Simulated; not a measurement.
SnSb (Stistaite):

```
CELL_PARAMETERS angstrom
2.15341 1.24327 3.57375
-2.15341 1.24327 3.57375
0.00000 -2.48655 3.57375
ATOMIC_POSITIONS crystal
Sb 0.50000 0.50000 0.50000
Sn 0.00000 0.00000 0.00000
```

```yaml
Program: an electronic-structure code
Task: relaxation of cell and atoms
Functional: revPBE
Potentials_or_basis: all-electron LAPW, scalar-relativistic
Basis_error_allowed: 0.001 eV/atom
k_mesh: 8 × 8 × 8
Occupations: fermi-dirac, width 0.05 eV
Spin: no spin polarisation
```

At the start: volume 28.70 Å³/atom.

Problem. Where does the relaxation end?

Solution. Over 5 steps the energy falls by 13.5 meV/atom and the volume is 30.25 Å³/atom (+5.4 %); space group Fm-3m (No. 225, to 0.05 Å).

Step by step:
```csv
step,energy change (eV),largest force (eV/Å),volume (Å³)
1,0.0000,0.0000,57.41
2,-0.0214,0.0000,62.07
3,-0.0269,0.0000,60.65
4,-0.0270,0.0000,60.51
5,-0.0270,0.0000,60.51
```

Final structure:
```yaml
crystal:
  lattice:
    - [2.20332, 1.27208, 3.59800]
    - [-2.20332, 1.27208, 3.59800]
    - [0.00000, -2.54417, 3.59800]
  atoms:
    - { symbol: Sb, position: [0.50000, 0.50000, 0.50000] }
    - { symbol: Sn, position: [0.00000, 0.00000, 0.00000] }
```

Timing: the revPBE cell relaxation behind this (2 atoms in its input) took 58 s on one thread of Arm Neoverse V1, with a peak memory of 0.43 GiB. The command was `dft run input.yaml --threads 1 --pin off --max-ram 3072MiB --backend cpu --events-out ev --progress --plain --runs-dir out`. The host was shared with other jobs. The program was a development build.
